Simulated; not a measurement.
# CdAg: an axial (c/a) deformation path

An exercise on one series of results from a longer session: the logs are not shown, and one member is left open.

Computed with an electronic-structure code (DFT LDA, scalar-relativistic, plane waves, PAW, unless a step's input says otherwise).

1 further run of the same task is left out (set aside as unsound or not needed).

## The structure to begin with

Symmetry: Amm2, No. 38, orthorhombic system. The conventional cell has a = 4.760 Å, b = 2.951 Å, c = 5.400 Å, α = 90.00°, β = 90.00°, γ = 90.00°. Around Cd (site symmetry mm2) lie 6 Ag at 2.94 to 2.96 Å and 6 Cd at 2.95 to 3.08 Å. Ag (site symmetry mm2) has 6 Cd at 2.94 to 2.96 Å and 6 Ag at 2.95 to 3.08 Å as nearest neighbours.

As a file:

```cif
data_structure
_symmetry_space_group_name_H-M 'Amm2'
_symmetry_Int_Tables_number 38
_cell_length_a 4.7595
_cell_length_b 2.9508
_cell_length_c 5.4004
_cell_angle_alpha 90.000
_cell_angle_beta 90.000
_cell_angle_gamma 90.000
_cell_volume 75.85
loop_
_atom_site_label
_atom_site_type_symbol
_atom_site_symmetry_multiplicity
_atom_site_Wyckoff_symbol
_atom_site_fract_x
_atom_site_fract_y
_atom_site_fract_z
_atom_site_occupancy
Cd1 Cd 2 b 0.50000 0.50000 0.16056 1
Ag1 Ag 2 a 0.00000 0.00000 0.33944 1
```

The structure comes from the Materials Project (structure only).

Set-up of the first run:

input.yaml

```yaml
crystal:
  lattice:
    - [4.75954147, 0.0, 0.0]
    - [0.0, 1.47539516, 2.70021891]
    - [0.0, -1.47539516, 2.70021891]
  atoms:
    - { symbol: Cd, position: [0.5, 0.66055845, 0.66055845] }
    - { symbol: Ag, position: [0.0, 0.33944155, 0.33944155] }
basis:
  ecutwfc: 420
kpoints:
  mp_grid: { grid: [4, 8, 8] }
hamiltonian:
  xc: lda
scf:
  occupations: { method: gaussian, width: 0.1 }
output:
  forces: true
  stress: true
  eigenvalues: true
```

Steps of the session up to this table: Probe: one point at the start; The undisturbed cell; ρ = 0.850; At ρ = 1.200; At ρ = 0.920; Point ρ = 1.100.

One table of the session follows, with a row left open; its other results are not shown here.

The scan, with free energies counted from the undisturbed cell:

```
    ρ  ΔE (meV/atom)  pressure (GPa)
0.850           31.5            -6.5
0.920            6.7            -7.3
1.000            0.0            -7.2
1.100              ?               ?
1.200           65.1            -3.7
```

Estimate the missing values for ρ = 1.100.

Worked estimate for «ΔE (meV/atom)». A straight line through the neighbours (1.000, 0.0) and (1.200, 65.1) gives 0.0 + (65.1 − 0.0) × (1.100 − 1.000) / (1.200 − 1.000) = 32.6; a parabola fitted to 3 rows on both sides gives 17.9.

**Answer.** ΔE (meV/atom): 19.9; pressure (GPa): -5.9. In «ΔE (meV/atom)» the line misses by +12.7 and the parabola by -2.0.

Time and hardware: 6 of the runs behind this (LDA single point; inputs of 2 atoms) took 1.7 to 24 s of wall time each (median 20 s), on one thread (processor not recorded). The program was a development build.
